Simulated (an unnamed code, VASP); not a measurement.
SiS2 in VASP and in the unnamed code

File INCAR:

```
PREC = Accurate
ENCUT = 520
EDIFF = 1E-7
ISMEAR = -1
SIGMA = 0.05
LREAL = F
LASPH = T
NELM = 60
ALGO = Normal
ISIF = 2
LWAVE = F
LCHARG = F
GGA = PE
NBANDS = 25
```

Contents of KPOINTS:

```
regular mesh
0
Gamma
  7 7 7
```

File POSCAR:

```
SiS2
1.0
   -2.7796146958      2.7796146958      4.3369798791
    2.7796146958     -2.7796146958      4.3369798791
    2.7796146958      2.7796146958     -4.3369798791
S Si
4 2
Direct
    0.6579888700      0.6250000000      0.5329888700
    0.3750000000      0.9079888700      0.0329888700
    0.8750000000      0.3420111300      0.9670111300
    0.0920111300      0.1250000000      0.4670111300
    0.0000000000      0.0000000000      0.0000000000
    0.7500000000      0.2500000000      0.5000000000
```

File input.yaml:

```yaml
crystal:
  lattice:
    - [-2.7796146958, 2.7796146958, 4.3369798791]
    - [2.7796146958, -2.7796146958, 4.3369798791]
    - [2.7796146958, 2.7796146958, -4.3369798791]
  atoms:
    - { symbol: S, position: [0.65798887, 0.625, 0.53298887] }
    - { symbol: S, position: [0.375, 0.90798887, 0.03298887] }
    - { symbol: S, position: [0.875, 0.34201113, 0.96701113] }
    - { symbol: S, position: [0.09201113, 0.125, 0.46701113] }
    - { symbol: Si, position: [0.0, 0.0, 0.0] }
    - { symbol: Si, position: [0.75, 0.25, 0.5] }
hamiltonian:
  xc: pbe
  pseudopotentials: { kind: paw }
kpoints:
  mp_grid: { grid: [7, 7, 7] }
scf:
  occupations: { method: fermi_dirac, width: 0.05 }
output:
  forces: true
  stress: true
  eigenvalues: true
```

The cell comes from a database or a generator and needn't be the stable form of this composition.

Alike in both runs: task single point; functional PBE; k mesh 7 × 7 × 7; occupations fermi-dirac, width 0.05 eV; no spin polarisation.

|  | VASP | unnamed code |
| --- | --- | --- |
| version | VASP 6.6.1 | unnamed code |
| potentials or method | VASP PAW PBE potentials, release 64 (S, Si) | unnamed-code PAW |
| plane-wave cutoff (eV) | 520 | 420 |
| valence electrons in the cell | 32 | 32 |

VASP gave:

- gap on the k mesh at the Fermi level (eV): 3.26
- least direct gap on the mesh (eV): 3.36
- pressure (GPa): 1.9
- largest component of the traceless stress (GPa): 0.29
- rms of the force components (eV/Å): 0.101

Q: What did the unnamed code give for the same quantities?

A: gap on the k mesh at the Fermi level (eV): 3.24; least direct gap on the mesh (eV): 3.35; pressure (GPa): 2.1; largest component of the traceless stress (GPa): 0.35; rms of the force components (eV/Å): 0.117.

Atom by atom the forces differ by 0.016 eV/Å (rms over components). With one functional, cell and mesh, what is left measures potentials, basis and numerics.

Caveats: an odd mesh through Γ misses points on the zone boundary, where band edges often lie (VASP); odd divisions of the mesh miss points on the zone boundary, where band edges often lie, so the gap on the mesh can be too wide (unnamed code).

Cost of the runs:

|  | VASP | unnamed code |
| --- | --- | --- |
| wall time | not given | 5.5 s |
| run on | 1 core | 2 threads |
| processor | AMD EPYC 9R45 (Zen 5) | Arm Neoverse V1 |
| launch command | `mpirun -np 1 vasp_std > vasp.out` | `dft run input.yaml --threads 2 --pin off --max-ram 5120MiB --backend cpu --events-out ev --progress --plain --runs-dir out` |

Each run was timed once on a host shared with other jobs, which can slow it. A time includes anything else that the run computed. The unnamed code was a development build.
